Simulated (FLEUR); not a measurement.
NbRu: band structure with SCAN

The system is NbRu.

```
CELL_PARAMETERS angstrom
2.32893 -1.63712 0.00000
2.32893 1.63712 0.00000
-0.01449 0.00000 4.23709
ATOMIC_POSITIONS crystal
Ru 0.50000 0.50000 0.50000
Nb 0.00000 0.00000 0.00000
```

The cell comes from a database or a generator and needn't be the stable form of this composition.

```yaml
Program: FLEUR MaX-R8.1 (later development tree)
Task: band structure
Functional: SCAN
Potentials_or_basis: all-electron
Basis: FLAPW
Kmax: 4.19 1/bohr
k_mesh: 10 × 10 × 6
Occupations: fermi-dirac, width 0.05 eV
Spin: no spin polarisation
Gmax: 13 1/bohr
Muffin-tin_radii: Ru 2.34, Nb 2.34 bohr
lmax: Ru 9, Nb 9
lnonsphr: Ru 9, Nb 9
Local_orbitals_a_species: Ru 5, Nb 5
Max_iterations: 80
Mixing_factor: 0.05
Mixer: Anderson
Mixer_history: 30
Density_convergence: 0.0001 me/bohr^3
```

The band gap along the path is none (metal or under the smearing width) and the valence electrons inside the program's atomic spheres are Ru 14.13; Nb 10.49 (radii Ru 2.34, Nb 2.34 bohr).

Levels at the corners of the path, in eV from the Fermi level:
```
point  band 13  band 14  band 15  band 16  band 17  band 18
    Γ    -1.69    -0.61    -0.20     0.79     2.44     3.13
    Y     0.46     1.31     1.63     3.15     3.73     4.24
    F    -2.35    -1.58    -0.73     0.72     1.19     2.16
    L    -2.18    -1.18    -0.08     1.35     1.80     5.58
    I    -3.10    -2.35     1.05     1.35     2.99     3.08
   I1    -3.10    -2.35     1.05     1.35     2.99     3.08
    Z    -1.55    -1.08    -0.70    -0.36    -0.14     1.97
    H    -1.77    -1.70    -1.61     0.52     1.18     1.28
   F1    -2.35    -1.58    -0.73     0.72     1.19     2.16
   H1    -1.77    -1.70    -1.61     0.52     1.18     1.28
   Y1     0.46     1.31     1.63     3.15     3.73     4.24
    X     0.78     1.31     1.77     2.80     3.81     4.57
    Γ    -1.69    -0.61    -0.20     0.79     2.44     3.13
    N    -0.09     0.60     0.91     1.72     2.42     3.40
    M    -2.17    -1.61    -0.73     0.17     2.51     3.75
    Γ    -1.69    -0.61    -0.20     0.79     2.44     3.13
```

Core levels (eV from the Fermi level):
| atom | levels |
| --- | --- |
| 1 Ru | 1s1/2 -21924.2, 2s1/2 -3148.8, 2p1/2 -2908.8, 2p3/2 -2777.9, 3s1/2 -551.8, 3p1/2 -458.7, 3p3/2 -436.5, 3d3/2 -272.1, 3d5/2 -267.7 |
| 2 Nb | 1s1/2 -18798.0, 2s1/2 -2626.3, 2p1/2 -2409.4, 2p3/2 -2313.7, 3s1/2 -435.7, 3p1/2 -354.1, 3p3/2 -338.6, 3d3/2 -194.7, 3d5/2 -191.8 |

Wall time 2.5 min on 1 thread of Intel(R) Xeon(R) 6975P-C (Granite Rapids), on a shared host, peak memory 0.12 GiB.

Caveat: the meta-GGA is that of a development version, with a GGA for the radial functions and cores and without core tails.
